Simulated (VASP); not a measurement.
**Nb2N: single point with PBE**

The system is Nb2N.

```
Nb N
1.0
     3.14120    0.00000    0.00000
    -1.57060    2.72036    0.00000
     0.00000    0.00000    4.84598
Nb N
2 1
Cartesian
  1.5706 0.9068 1.2279
  0.0000 1.8136 3.6181
  0.0000 0.0000 2.4230
```

The cell comes from a database or a generator and needn't be the stable form of this composition.

| Quantity | Value |
| --- | --- |
| Program | VASP 6.6.1 |
| Task | single point |
| Functional | PBE |
| Potentials or basis | VASP PAW PBE potentials, release 64 (Nb_sv, N) |
| Cutoff | 520 eV |
| k mesh | 15 × 15 × 10 |
| Occupations | gaussian, width 0.1 eV |
| Spin | no spin polarisation |
| Dipole correction | no |
| Further INCAR settings | ALGO = Fast; EDIFF = 1e-07; NBANDS = 22 |

```json
{
  "Pressure": "-0.4 GPa",
  "Largest force": "0.005 eV/Å",
  "Band gap on the k mesh": "none (metal or under the smearing width)"
}
```

Forces on the atoms (eV/Å):
```
Nb   0.000  0.000 -0.005
Nb   0.000  0.000  0.005
N    0.000  0.000  0.000
```

Stress tensor (GPa, compression positive):
```
-0.38  0.00  0.00
 0.00 -0.38  0.00
 0.00  0.00 -0.56
```

Levels at points of the mesh, in eV from the Fermi level:
```tsv
k point	band 13	band 14	band 15	band 16	band 17	band 18
(0.00, 0.00, 0.00)	-3.32	-0.44	-0.35	-0.35	0.09	0.09
(0.00, 0.00, 0.50)	-1.96	-1.83	-1.11	-1.11	1.75	1.75
```

Run time: 4.1 min on 1 thread of Intel(R) Xeon(R) 6975P-C (Granite Rapids), on a shared host, peak memory 0.3 GiB.
